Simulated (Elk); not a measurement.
**CdTe: band structure with TB-mBJ**

**The experiment to reproduce.**

A printed reference work, data compilation reports, for a bulk crystal of CdTe at 0 K: band gap 1.607 eV.

Crystal: CdTe.

```
CELL_PARAMETERS angstrom
0.00000 3.20500 3.20500
3.20500 0.00000 3.20500
3.20500 3.20500 0.00000
ATOMIC_POSITIONS crystal
Te 0.75000 0.75000 0.75000
Cd 0.00000 0.00000 0.00000
```

| Quantity | Value |
| --- | --- |
| Program | Elk 11.2.3 (patched build) |
| Task | band structure |
| Functional | TB-mBJ |
| Potentials or basis | APW+lo |
| rgkmax | 8 |
| k mesh | 7 × 7 × 7 |
| Occupations | fermi-dirac, width 0.05 eV |
| Spin | spin-orbit coupling, no magnetisation |
| Band path | G-X-W-K-G-L-U-W-L-K |
| tasks | [0, 21] |
| Muffin-tin radii | Te 2.51, Cd 2.51 bohr |
| gmaxvr | 14 |
| lmaxapw | 9 |
| lmaxo | 8 |
| nrmtscf | 2 |
| nempty | 12 |
| epsengy | 0.01 |
| maxscl | 80 |
| spinorb | yes |
| cmagz | yes |
| metagga | yes |

```yaml
Band_gap_on_the_k_mesh: 1.73 eV, direct
Band_gap_along_the_path: 1.73 eV, direct
```

Levels at the corners of the path, in eV from the valence-band top:
| point | band 30 | band 31 | band 32 | band 33 | band 34 | band 35 | band 36 | band 37 | band 38 | band 39 |
| --- | --- | --- | --- | --- | --- | --- | --- | --- | --- | --- |
| Γ | -0.76 | 0.00 | 0.00 | 0.00 | 0.00 | 1.73 | 1.73 | 4.80 | 4.80 | 5.08 |
| X | -4.29 | -2.20 | -2.20 | -1.88 | -1.88 | 2.99 | 2.99 | 3.04 | 3.04 | 9.42 |
| W | -4.00 | -2.77 | -2.35 | -2.29 | -2.26 | 4.52 | 4.83 | 4.92 | 4.97 | 6.03 |
| K | -4.05 | -2.87 | -2.59 | -1.72 | -1.69 | 3.29 | 3.31 | 4.81 | 4.95 | 7.70 |
| Γ | -0.76 | 0.00 | 0.00 | 0.00 | 0.00 | 1.73 | 1.73 | 4.80 | 4.80 | 5.08 |
| L | -4.44 | -1.22 | -1.22 | -0.75 | -0.75 | 2.46 | 2.46 | 5.41 | 5.41 | 5.51 |
| U | -4.05 | -2.87 | -2.59 | -1.72 | -1.69 | 3.29 | 3.31 | 4.81 | 4.95 | 7.70 |
| W | -4.00 | -2.77 | -2.35 | -2.29 | -2.26 | 4.52 | 4.83 | 4.92 | 4.97 | 6.03 |
| L | -4.44 | -1.22 | -1.22 | -0.75 | -0.75 | 2.46 | 2.46 | 5.41 | 5.41 | 5.51 |
| K | -4.05 | -2.87 | -2.59 | -1.72 | -1.69 | 3.29 | 3.31 | 4.81 | 4.95 | 7.70 |

Run time: 15 min on 4 threads of Arm Neoverse V1, with other jobs on the host, peak memory 0.89 GiB.

A measured gap of CdTe is 1.607 eV (0 K; a printed reference work, data compilation); the calculated 1.73 eV misses it by +0.12 eV. The value is that of TB-mBJ, without temperature or zero-point motion.

Caveat: this is a model potential without an energy functional, so only levels have meaning; spin-orbit coupling enters by a second variation, which tends to give splittings of heavy p shells too low and no reliable volumes; some core charge leaks from the spheres.
